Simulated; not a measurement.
VO2: relaxation of cell and atoms with BLYP+D4

VO2:

```xyz
3
Lattice="2.5121 -1.5336 0.0000 2.5121 1.5336 0.0000 -1.5529 0.0000 4.8032" Properties=species:S:1:pos:R:3 pbc="T T T"
V     0.0000    0.0000    0.0000
O     0.0740    0.0000    3.8374
O     3.3972    0.0000    0.9658
```

The cell comes from a database or a generator and needn't be the stable form of this composition.

```yaml
Program: an electronic-structure code
Task: relaxation of cell and atoms
Functional: BLYP
Dispersion: D4
Potentials_or_basis: built-in PAW
Cutoff: "420 eV (not typed: the program's choice for these potentials)"
k_mesh: 10 × 10 × 6
Occupations: fermi-dirac, width 0.05 eV
Spin: collinear spin, ferromagnetic start
Starting_moments: "[2.0, 0.0, 0.0] μB"
```

```
Relaxed volume                         : 10.73 Å³/atom
Relaxed cell                           : a = 2.908 Å, b = 2.908 Å, c = 4.705 Å, α = 107.96°, β = 107.96°, γ = 60.00°
Space group after relaxing (to 0.05 Å) : R-3m (No. 166)
Energy gained by relaxing              : 36.0 meV/atom
Ionic steps                            : 14
Pressure after relaxing                : 0.0 GPa
Net moment                             : 1.00 μB per cell
Absolute moment                        : 1.09 μB per cell
Site moments                           : V +0.80; O -0.01 μB
```

Step by step:
| step | energy change (eV) | largest force (eV/Å) | volume (Å³) |
| --- | --- | --- | --- |
| 1 | 0.0000 | 0.3904 | 37.01 |
| 2 | -0.0718 | 0.2772 | 34.33 |
| 3 | -0.1039 | 0.2414 | 32.07 |
| 4 | -0.1052 | 0.3581 | 32.79 |
| 5 | -0.1159 | 0.0426 | 32.58 |
| 6 | -0.1175 | 0.0253 | 32.70 |
| 7 | -0.1183 | 0.0069 | 32.70 |
| 8 | -0.1185 | 0.0005 | 32.69 |
| 9 | -0.1066 | 0.0040 | 32.69 |
| 10 | -0.1105 | 0.0025 | 32.25 |
| 11 | -0.1103 | 0.0006 | 32.27 |
| 12 | -0.1081 | 0.0001 | 32.27 |
| 13 | -0.1086 | 0.0002 | 32.20 |
| 14 | -0.1081 | 0.0002 | 32.20 |

Final structure:
```cif
data_structure
_symmetry_space_group_name_H-M 'P 1'
_symmetry_Int_Tables_number 1
_cell_length_a 2.9078
_cell_length_b 2.9078
_cell_length_c 4.7055
_cell_angle_alpha 107.959
_cell_angle_beta 107.959
_cell_angle_gamma 60.001
_cell_volume 32.20
loop_
_atom_site_label
_atom_site_type_symbol
_atom_site_fract_x
_atom_site_fract_y
_atom_site_fract_z
_atom_site_occupancy
V1 V 0.00000 0.00000 0.00000 1
O1 O 0.25937 0.25937 0.77769 1
O2 O 0.74063 0.74063 0.22231 1
```

Run time: 4.1 min on 2 threads of Intel(R) Xeon(R) Processor @ 2.50GHz (Skylake/Cascade Lake), with other jobs on the host, peak memory 0.51 GiB.

Caveat: the plane-wave basis is chosen anew once the cell has moved, so the energies of steps on either side of that aren't comparable; the pressure holds a Pulay correction of +1.0 GPa for the finite cutoff; the PAW data sets come from PBE, with cores solved anew for the run's functional, which leaves a small shift of forces and pressure.
